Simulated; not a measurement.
Crystal: AgI.

```xyz
2
Lattice="0.0000 3.2365 3.2365 3.2365 0.0000 3.2365 3.2365 3.2365 0.0000" Properties=species:S:1:pos:R:3 pbc="T T T"
I     4.8548    4.8548    4.8548
Ag    0.0000    0.0000    0.0000
```

Measurements of this composition are mostly on another form, of space group No. 229.

Below is the output of the program for this cell. Logs are shortened: lines on timing, memory, paths and dates and some standing lists are left out, and cuts for length are marked.

```text
Warning: RAYON_NUM_THREADS=2 ignored (pool sized by the plan → 2); use --threads N
Engine: dft, x86_64-unknown-linux-gnu
Pseudopotentials: kind: paw
Pseudopotential: I, paw, valence charge 17, recommended cutoff 420 eV (normal), I.paw
Pseudopotential: Ag, paw, valence charge 19, recommended cutoff 420 eV (normal), Ag.paw
Functional definition: PBE
  parameter kappa = 0.804
  parameter beta = 0.06672455060314922
  exchange = pbe_x(kappa = kappa, mu = beta*pi^2/3)
  correlation = pbe_c(beta = beta)
Crystal: 2 atoms, lattice volume = 67.804 Å³
Basis set: ecut = 420 eV, 1363 PW (Γ), exchange–correlation on 64×64×64 points (8 copies of the dense FFT grid, shifted against one another)
Bands: 22, of which v1, the nominal top of the filled ones, is band 18 counted from 1 (17 counted from 0)
Symmetry: 24 space group operations
Space group: F-43m (ITA 216), of the structure as read, at distance tolerance 4.1e-5 Å
k-points: 20 of 343 (time reversal used)
Non-local potential: I, projectors of the file, l = 0: 2, l = 1: 2, l = 2: 2, l = 3: 2
Non-local potential: Ag, projectors of the file, l = 0: 3, l = 1: 2, l = 2: 2, l = 3: 1
PAW form: soft (Blöchl's): semilocal exchange-correlation on the pseudo side does not see the compensation charge
PAW one-centre angular grid: I, 590 points (default); XC on 64 Gauss nodes
PAW one-centre angular grid: Ag, 590 points (default); XC on 64 Gauss nodes
Initial density: superposition of atomic densities (neutral atoms: chi_scale 0, normalization atom), corrected by the library's trained network
Initial wavefunctions: pseudopotential atomic-orbital guess
Functional: x = pbe(κ = 0.804, μ = 0.2195149727645171), c = pbe(β = 0.06672455060314922)
SCF iter   1: F=—  HF=-15103.974624 eV  |F-HF|=—  |Δ(HF+E_count)|=         —  Δρ=9.37e-4  dr2=1.10e-3  ethr=1.77e-3  ⟨swp⟩=6.2  Hψ=2157  notcnv=0
preconditioner: auto → none  [insulator: Δε(μ)=1.337 eV  Ē_g=9.688 eV  σ=0.050 eV  W_gap=1.00  n_scr=14 (ndim 8)  ℏωp=19.1 eV  f_vac=0.216  D(μ)=0.00/eV (n_scr^D=0)  ε∞_Penn≈4.9]
SCF iter   2: F=—  HF=-15103.974693 eV  |F-HF|=—  |Δ(HF+E_count)|=   6.90e-5  Δρ=7.08e-4  dr2=3.06e-4  ethr=3.06e-6  ⟨swp⟩=3.1  Hψ=917  notcnv=0
SCF iter   3: F=—  HF=-15103.974705 eV  |F-HF|=—  |Δ(HF+E_count)|=   1.18e-5  Δρ=2.58e-4  dr2=3.91e-5  ethr=8.51e-7  ⟨swp⟩=2.0  Hψ=780  notcnv=0
SCF iter   4: F=—  HF=-15103.974736 eV  |F-HF|=—  |Δ(HF+E_count)|=   3.07e-5  Δρ=1.19e-4  dr2=9.10e-6  ethr=1.09e-7  ⟨swp⟩=2.0  Hψ=593  notcnv=0
SCF iter   5: F=—  HF=-15103.974751 eV  |F-HF|=—  |Δ(HF+E_count)|=   1.52e-5  Δρ=3.22e-5  dr2=6.16e-7  ethr=2.53e-8  ⟨swp⟩=2.0  Hψ=620  notcnv=0
SCF iter   6: F=-15103.974752 eV  HF=-15103.974752 eV  |F-HF|=3.44e-8  |Δ(HF+E_count)|=   1.10e-6  Δρ=4.43e-6  dr2=1.70e-8  ethr=2.78e-10  ⟨swp⟩=11.3  Hψ=3383  notcnv=0
SCF 1 converged in 6 iterations: F = -15103.974752 eV  dr2 = 1.70e-8
  greatest PAW one-centre occupation: 1.000 electrons in one spin orbital (limit 2), on the Ag atom at site 1 (counted from 0), in its partial waves of l = 0
SCF converged after 6 iterations
Free energy (F): -15103.974752 eV
Harris-Foulkes:  -15103.974752 eV  (|F-HF|=3.44e-8)
Internal energy: -15103.974752 eV  (E = F + TS)
E sigma→0 (E₀):  -15103.974752 eV
Entropy (-TS):   -0.000000 eV (-0.000 meV/atom)
Fermi energy:    7.661795 eV
--- Per-component energies (eV) ---
  E_band       = -775.779240
  E_kinetic    = 717.275387
  E_local      = -5487.969948  (includes V_loc(G=0)·N_el)
  E_nonlocal   = -8.110380
  E_hartree    = 2598.627037
  E_xc         = -311.756678
  E_vxc        = -361.895894  (∫ρ·V_xc dr)
  E_paw        = -8721.031803  (= ΣΔE_a)
  E_vpaw       = -832.335374  (= ΣTr[D̂ρ^β])
  E_aug_tail   = 0.000282  (compensation charges beyond the density's cutoff)
  E_ewald      = -3891.008651
  E_smearing   = -0.000000  (= −TS)
  E_closure    = 0.000000  (closes the sum)
  Σ components = -15103.974752   (vs F -15103.974752, Δ=0.00e0)
--- Forces (eV/Å), atoms counted from 1 ---
  atom   1  I      0.00000000    -0.00000000    -0.00000000
  atom   2  Ag    -0.00000000     0.00000000     0.00000000
  max |Σ_I F_I| component: 1.85e-17 eV/Å
--- Stress (GPa, compression-positive) ---
        2.234288      -0.000000      -0.000000
        0.000000       2.234288       0.000000
       -0.000000       0.000000       2.234288
  P = ⅓ Tr σ = 2.2343 GPa (22.343 kbar)
--- Band table (eV; the first three rows and the last of 20) ---
  k-point 0: bands = ["-83.6375", "-47.1544", "-47.1544", "-47.1544", "-37.8990", "-37.8990", "-37.8990", "-37.8955", "-37.8955", "-5.9089", "2.6772", "2.6772", "2.6772", "3.8449", "3.8449", "6.9573", "6.9573", "6.9573", "8.2966", "12.7084", "12.7084", "12.7084"]
  k-point 1: bands = ["-83.6375", "-47.1544", "-47.1544", "-47.1544", "-37.8990", "-37.8990", "-37.8990", "-37.8955", "-37.8955", "-5.8551", "2.6482", "2.7124", "2.7124", "3.8404", "3.8404", "6.1145", "6.8132", "6.8132", "9.0383", "12.4706", "12.9285", "12.9285"]
  k-point 2: bands = ["-83.6375", "-47.1545", "-47.1544", "-47.1544", "-37.8992", "-37.8990", "-37.8990", "-37.8955", "-37.8955", "-5.7299", "2.6335", "2.7886", "2.7886", "3.8454", "3.8454", "4.9500", "6.5029", "6.5029", "9.6487", "12.8950", "13.2125", "13.2125"]
  k-point 19: bands = ["-83.6375", "-47.1545", "-47.1545", "-47.1544", "-37.8993", "-37.8991", "-37.8989", "-37.8955", "-37.8954", "-5.5174", "2.7126", "2.9702", "3.1848", "3.7783", "3.9705", "4.1829", "4.8554", "5.4342", "11.4212", "12.1860", "13.5619", "14.4356"]
```

Problem. Write the input and the command behind it.

Solution. Single point with PBE, no spin polarisation. The files as run (others can give the same):

input.yaml
```yaml
crystal:
  lattice:
    - [0.0, 3.2365, 3.2365]
    - [3.2365, 0.0, 3.2365]
    - [3.2365, 3.2365, 0.0]
  atoms:
    - { symbol: I, position: [0.75, 0.75, 0.75] }
    - { symbol: Ag, position: [0.0, 0.0, 0.0] }
hamiltonian:
  xc: pbe
  pseudopotentials: { kind: paw }
kpoints:
  mp_grid: { grid: [7, 7, 7] }
scf:
  occupations: { method: fermi_dirac, width: 0.05 }
output:
  forces: true
  stress: true
  eigenvalues: true
  write_density: true
  write_potential: true
  elf: true
  volumetric_format: npy
```

Potentials or basis: built-in PAW.
Command:
```bash
$ dft run input.yaml --threads 2 --pin off --max-ram 5120MiB --backend cpu --events-out ev --progress --plain --runs-dir out
```

Caveat: odd divisions of the mesh miss points on the zone boundary, where band edges often lie, so the gap on the mesh can be too wide; spin-orbit coupling is left out, which moves the levels of the heavy elements.

Time and hardware: the PBE single point behind this (2 atoms in its input) needed 1.5 s of wall time on 2 threads of Intel Xeon Platinum 8488C (Sapphire Rapids), with a peak memory of 0.43 GiB. The host was shared with other jobs. The program was a development build.
